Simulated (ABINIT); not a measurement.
# HfN (Fm-3m) in ABINIT: notebook

Aim: see how the results for HfN move with the level of theory and the settings. Levels: BP86+D3, PBEsol, AM05, LDA. Tasks: equation of state, band structure.

Everything below comes from runs of ABINIT 10.8.3 (patched build). Logs are shortened: lines on timing, memory, paths and dates and some standing lists are left out, and cuts for length are marked. The log counts tension as positive stress, the text compression.

## 1. The structure

It takes space group Fm-3m (No. 225, cubic). The conventional cell has a = 4.512 Å, b = 4.512 Å, c = 4.512 Å, α = 90.00°, β = 90.00°, γ = 90.00°. Around Hf (site symmetry m-3m) lie 6 N at 2.26 Å. Around N (site symmetry m-3m) lie 6 Hf at 2.26 Å.

## 2. Equation of state, BP86+D3

Contents of run.abi:

```
# Datasets: one volume each
ndtset 7
getwfk -1
scalecart1 3*0.9795861087
scalecart2 3*0.9864848297
scalecart3 3*0.9932883884
scalecart4 3*1.0000000000
scalecart5 3*1.0066227096
scalecart6 3*1.0131594038
scalecart7 3*1.0196128224

# Pseudopotentials
pp_dirpath "./"
pseudos "Hf.GGA_PBE-JTH.xml, N.GGA_PBE-JTH.xml"

# Structure
acell 6.0291065658 6.0291065658 6.0291065658
rprim
     0.0000000000     0.7071067812     0.7071067812
     0.7071067812     0.0000000000     0.7071067812
     0.7071067812     0.7071067812     0.0000000000
ntypat 2
znucl 72 7
natom 2
typat 1 2
xred
     0.0000000000     0.0000000000     0.0000000000
     0.5000000000     0.5000000000     0.5000000000

# Plane-wave basis
ecut 26.0
pawecutdg 48.0

# k points
kptopt 1
ngkpt 10 10 10
nshiftk 1
shiftk 0.0 0.0 0.0

# Exchange and correlation
ixc -106132
vdw_xc 6

# Bands and occupations
nband 13
occopt 3
tsmear 0.00183747

# SCF cycle
nstep 100
tolvrs 1.0e-9

# Output
iomode 3
prtwf 1
prtden 0
prteig 0
prtebands 0
```

Potentials or basis: JTH PAW PBE v2.0.

Launch:

```sh
$ abinit run.abi > log 2>&1
```

run.abo:

```text
.Version 10.8.3 of ABINIT
 DATASET    1 : space group Fm -3 m (#225); Bravais cF (face-center cubic)
================================================================================
 Values of the parameters that define the memory need for DATASET  1.
     intxc =       0    ionmov =       0      iscf =      17    lmnmax =      18
     lnmax =       6     mgfft =      30  mpssoang =       3    mqgrid =    3001
     natom =       2  nloc_mem =       2    nspden =       1   nspinor =       1
    nsppol =       1      nsym =      48    n1xccc =       1    ntypat =       2
    occopt =       3   xclevel =       2
       mpw =         938          nfft =       27000          nkpt =          47
 PAW method is used; the additional fine FFT grid is defined by:
   mgfftf=        40    nfftf =     64000
================================================================================
================================================================================
[... 71 lines left out ...]
 DATASET    7 : space group Fm -3 m (#225); Bravais cF (face-center cubic)
================================================================================
 Values of the parameters that define the memory need for DATASET  7.
     intxc =       0    ionmov =       0      iscf =      17    lmnmax =      18
     lnmax =       6     mgfft =      30  mpssoang =       3    mqgrid =    3001
     natom =       2  nloc_mem =       2    nspden =       1   nspinor =       1
    nsppol =       1      nsym =      48    n1xccc =       1    ntypat =       2
    occopt =       3   xclevel =       2
       mpw =        1055          nfft =       27000          nkpt =          47
 PAW method is used; the additional fine FFT grid is defined by:
   mgfftf=        40    nfftf =     64000
================================================================================
================================================================================

--------------------------------------------------------------------------------
------------- Echo of variables that govern the present computation ------------
--------------------------------------------------------------------------------
 -outvars: echo values of preprocessed input variables --------
            acell      6.0291065658E+00  6.0291065658E+00  6.0291065658E+00 Bohr
              amu      1.78490000E+02  1.40067400E+01
             ecut      2.60000000E+01 Hartree
           getwfk          -1
              ixc     -106132
           jdtset        1    2    3    4    5    6    7
         kptrlatt       10    0    0      0   10    0      0    0   10
          kptrlen1     5.90602904E+01
          kptrlen2     5.94762216E+01
          kptrlen3     5.98864154E+01
          kptrlen4     6.02910657E+01
          kptrlen5     6.06903559E+01
          kptrlen6     6.10844601E+01
          kptrlen7     6.14735436E+01
            natom           2
            nband          13
           ndtset           7
            ngfft          30      30      30
          ngfftdg          40      40      40
             nkpt          47
            nstep         100
             nsym          48
           ntypat           2
           occopt           3
        pawecutdg      4.80000000E+01 Hartree
         pawxcdev           0
           prtden           0
        prtebands           0
           prteig           0
            rprim1     0.0000000000E+00  6.9267198023E-01  6.9267198023E-01
                       6.9267198023E-01  0.0000000000E+00  6.9267198023E-01
                       6.9267198023E-01  6.9267198023E-01  0.0000000000E+00
            rprim2     0.0000000000E+00  6.9755011263E-01  6.9755011263E-01
                       6.9755011263E-01  0.0000000000E+00  6.9755011263E-01
                       6.9755011263E-01  6.9755011263E-01  0.0000000000E+00
            rprim3     0.0000000000E+00  7.0236095512E-01  7.0236095512E-01
                       7.0236095512E-01  0.0000000000E+00  7.0236095512E-01
                       7.0236095512E-01  7.0236095512E-01  0.0000000000E+00
            rprim4     0.0000000000E+00  7.0710678120E-01  7.0710678120E-01
                       7.0710678120E-01  0.0000000000E+00  7.0710678120E-01
                       7.0710678120E-01  7.0710678120E-01  0.0000000000E+00
            rprim5     0.0000000000E+00  7.1178974407E-01  7.1178974407E-01
                       7.1178974407E-01  0.0000000000E+00  7.1178974407E-01
                       7.1178974407E-01  7.1178974407E-01  0.0000000000E+00
            rprim6     0.0000000000E+00  7.1641188486E-01  7.1641188486E-01
                       7.1641188486E-01  0.0000000000E+00  7.1641188486E-01
                       7.1641188486E-01  7.1641188486E-01  0.0000000000E+00
            rprim7     0.0000000000E+00  7.2097514092E-01  7.2097514092E-01
                       7.2097514092E-01  0.0000000000E+00  7.2097514092E-01
                       7.2097514092E-01  7.2097514092E-01  0.0000000000E+00
          spgroup         225
           tolvrs      1.00000000E-09
           tsmear      1.83747000E-03 Hartree
            typat      1  2
           useylm           1
           vdw_xc           6
           xangst1     0.0000000000E+00  0.0000000000E+00  0.0000000000E+00
                       2.2099462598E+00  2.2099462598E+00  2.2099462598E+00
           xangst2     0.0000000000E+00  0.0000000000E+00  0.0000000000E+00
                       2.2255097743E+00  2.2255097743E+00  2.2255097743E+00
           xangst3     0.0000000000E+00  0.0000000000E+00  0.0000000000E+00
                       2.2408586028E+00  2.2408586028E+00  2.2408586028E+00
           xangst4     0.0000000000E+00  0.0000000000E+00  0.0000000000E+00
                       2.2559999985E+00  2.2559999985E+00  2.2559999985E+00
           xangst5     0.0000000000E+00  0.0000000000E+00  0.0000000000E+00
                       2.2709408314E+00  2.2709408314E+00  2.2709408314E+00
           xangst6     0.0000000000E+00  0.0000000000E+00  0.0000000000E+00
                       2.2856876135E+00  2.2856876135E+00  2.2856876135E+00
           xangst7     0.0000000000E+00  0.0000000000E+00  0.0000000000E+00
                       2.3002465258E+00  2.3002465258E+00  2.3002465258E+00
            xcart1     0.0000000000E+00  0.0000000000E+00  0.0000000000E+00
                       4.1761931840E+00  4.1761931840E+00  4.1761931840E+00
            xcart2     0.0000000000E+00  0.0000000000E+00  0.0000000000E+00
                       4.2056039640E+00  4.2056039640E+00  4.2056039640E+00
            xcart3     0.0000000000E+00  0.0000000000E+00  0.0000000000E+00
                       4.2346090461E+00  4.2346090461E+00  4.2346090461E+00
            xcart4     0.0000000000E+00  0.0000000000E+00  0.0000000000E+00
                       4.2632221373E+00  4.2632221373E+00  4.2632221373E+00
            xcart5     0.0000000000E+00  0.0000000000E+00  0.0000000000E+00
                       4.2914562194E+00  4.2914562194E+00  4.2914562194E+00
            xcart6     0.0000000000E+00  0.0000000000E+00  0.0000000000E+00
                       4.3193235988E+00  4.3193235988E+00  4.3193235988E+00
            xcart7     0.0000000000E+00  0.0000000000E+00  0.0000000000E+00
                       4.3468359559E+00  4.3468359559E+00  4.3468359559E+00
             xred      0.0000000000E+00  0.0000000000E+00  0.0000000000E+00
                       5.0000000000E-01  5.0000000000E-01  5.0000000000E-01
            znucl       72.00000    7.00000

================================================================================

 chkinp: Checking input parameters for consistency, jdtset=   1.

 chkinp: Checking input parameters for consistency, jdtset=   2.
[... 31 lines left out ...]
 getcut: wavevector=  0.0000  0.0000  0.0000  ngfft=  30  30  30
         ecut(hartree)=     26.000   => boxcut(ratio)=   2.21542

 getcut : COMMENT -
  Note that boxcut > 2.2 ; recall that boxcut=Gcut(box)/Gcut(sphere) = 2
  is sufficient for exact treatment of convolution.
  Such a large boxcut is a waste : you could raise ecut
  e.g. ecut=   31.902531 Hartrees makes boxcut=2

 Fine grid specifications (used for densities):

 getcut: wavevector=  0.0000  0.0000  0.0000  ngfft=  40  40  40
         ecut(hartree)=     48.000   => boxcut(ratio)=   2.17159

--- Pseudopotential description ------------------------------------------------
- pspini: atom type   1  psp file is ./Hf.GGA_PBE-JTH.xml
 Pseudopotential format is: paw10
 basis_size (lnmax)=  6 (lmn_size= 18), orbitals=   0   0   1   1   2   2
 Spheres core radius: rc_sph= 2.41119446
 Shapefunction is SIN type: shapef(r)=[sin(pi*r/rshp)/(pi*r/rshp)]**2
 Radius for shape functions =  2.41119446
 Compensation charge density is not taken into account in XC energy/potential

- pspini: atom type   2  psp file is ./N.GGA_PBE-JTH.xml
 Pseudopotential format is: paw10
 basis_size (lnmax)=  4 (lmn_size=  8), orbitals=   0   0   1   1
 Spheres core radius: rc_sph= 1.20497474
 Shapefunction is SIN type: shapef(r)=[sin(pi*r/rshp)/(pi*r/rshp)]**2
 Radius for shape functions =  1.00243812
 Compensation charge density is not taken into account in XC energy/potential

   1.63067352E+03                                ecore*ucvol(ha*bohr**3)
--------------------------------------------------------------------------------

[... 1244 lines left out ...]
-Cartesian components of stress tensor (GPa)         [Pressure= -1.9948E+01 GPa]
- sigma(1 1)=  1.99476675E+01  sigma(3 2)=  0.00000000E+00
- sigma(2 2)=  1.99476675E+01  sigma(3 1)=  0.00000000E+00
- sigma(3 3)=  1.99476675E+01  sigma(2 1)=  0.00000000E+00

== END DATASET(S) ==============================================================
================================================================================

 -outvars: echo values of variables after computation  --------
            acell      6.0291065658E+00  6.0291065658E+00  6.0291065658E+00 Bohr
           etotal1    -6.0304195357E+01
           etotal2    -6.0305191430E+01
           etotal3    -6.0305480664E+01
           etotal4    -6.0305138743E+01
           etotal5    -6.0304227536E+01
           etotal6    -6.0302809037E+01
           etotal7    -6.0300936784E+01
            fcart1    -0.0000000000E+00 -0.0000000000E+00 -0.0000000000E+00
                      -0.0000000000E+00 -0.0000000000E+00 -0.0000000000E+00
            fcart2    -0.0000000000E+00 -0.0000000000E+00 -0.0000000000E+00
                      -0.0000000000E+00 -0.0000000000E+00 -0.0000000000E+00
            fcart3    -0.0000000000E+00 -0.0000000000E+00 -0.0000000000E+00
                      -0.0000000000E+00 -0.0000000000E+00 -0.0000000000E+00
            fcart4    -0.0000000000E+00 -0.0000000000E+00 -0.0000000000E+00
                      -0.0000000000E+00 -0.0000000000E+00 -0.0000000000E+00
            fcart5    -0.0000000000E+00 -0.0000000000E+00 -0.0000000000E+00
                      -0.0000000000E+00 -0.0000000000E+00 -0.0000000000E+00
[... 38 lines left out ...]
                       0.0000000000E+00  0.0000000000E+00  0.0000000000E+00
           xangst1     0.0000000000E+00  0.0000000000E+00  0.0000000000E+00
                       2.2099462598E+00  2.2099462598E+00  2.2099462598E+00
           xangst2     0.0000000000E+00  0.0000000000E+00  0.0000000000E+00
                       2.2255097743E+00  2.2255097743E+00  2.2255097743E+00
           xangst3     0.0000000000E+00  0.0000000000E+00  0.0000000000E+00
                       2.2408586028E+00  2.2408586028E+00  2.2408586028E+00
           xangst4     0.0000000000E+00  0.0000000000E+00  0.0000000000E+00
                       2.2559999985E+00  2.2559999985E+00  2.2559999985E+00
           xangst5     0.0000000000E+00  0.0000000000E+00  0.0000000000E+00
                       2.2709408314E+00  2.2709408314E+00  2.2709408314E+00
           xangst6     0.0000000000E+00  0.0000000000E+00  0.0000000000E+00
                       2.2856876135E+00  2.2856876135E+00  2.2856876135E+00
           xangst7     0.0000000000E+00  0.0000000000E+00  0.0000000000E+00
                       2.3002465258E+00  2.3002465258E+00  2.3002465258E+00
             xred      0.0000000000E+00  0.0000000000E+00  0.0000000000E+00
                       5.0000000000E-01  5.0000000000E-01  5.0000000000E-01
 Calculation completed.
```

Run time: 2.7 min. Hardware: 1 thread of Arm Neoverse V1, shared host; peak memory 0.16 GiB.

What came out:

| Item | Value |
| --- | --- |
| Equilibrium volume | 11.24 Å³/atom |
| Bulk modulus | 296 GPa |
| Pressure derivative of the bulk modulus | 4.4 |

Energy against volume, from the lowest point:
```
volume (Å³/atom)  energy (meV/atom)
          10.793              17.49
          11.023               3.94
          11.252               0.00
          11.482               4.65
          11.712              17.05
          11.941              36.35
          12.171              61.82
```

Caveat: pressures at fixed basis lie under the slope of the energies; the PAW data sets were made with another functional, which shifts forces and pressure a little. Spin-orbit coupling is left out, which matters for the levels of Hf.

[end of part 1 of 2]
